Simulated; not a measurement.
Input and command of a plane-wave DFT calculation:

```yaml
crystal:
  lattice:
    - [9.0, 0.0, 0.0]
    - [0.0, 9.3, 0.0]
    - [0.0, 0.0, 3.9072468143]
  atoms:
    - { symbol: Ba, position: [0.5, 0.5, 0.0], spin: 0.5 }
basis:
  ecutwfc: 420
kpoints:
  mp_grid: { grid: [1, 1, 17] }
hamiltonian:
  xc: pbe
scf:
  occupations: { method: gaussian, width: 0.05 }
output:
  forces: true
  stress: true
  eigenvalues: true
  populations: true
  write_density: true
  write_potential: true
  elf: true
  volumetric_format: npy
magnetization:
  spin_polarized: true
relax:
  adjacent_minimum: "off"
  f_tol: 0.01
  max_steps: 45
  cell: { fix: [a, b, alpha, beta, gamma], stress_tol: 0.03 }
```

```bash
dft run input.yaml --threads 2 --pin off --max-ram 5120MiB --backend cpu --events-out ev --progress --plain --runs-dir out
```

Processor: Arm Neoverse V1, 2 threads, on a host shared with other jobs.

Question: How long does it run, and how much memory does it take?

Answer: About 28 s on 2 threads of Arm Neoverse V1, on a shared host, peak memory 0.5 GiB. It solves 10 bands at 9 k points (the mesh reduced by the symmetry that the task leaves, which can be less than the crystal's) with about 6817 plane waves (on the last cell), in 57 SCF iterations over 6 ionic steps.
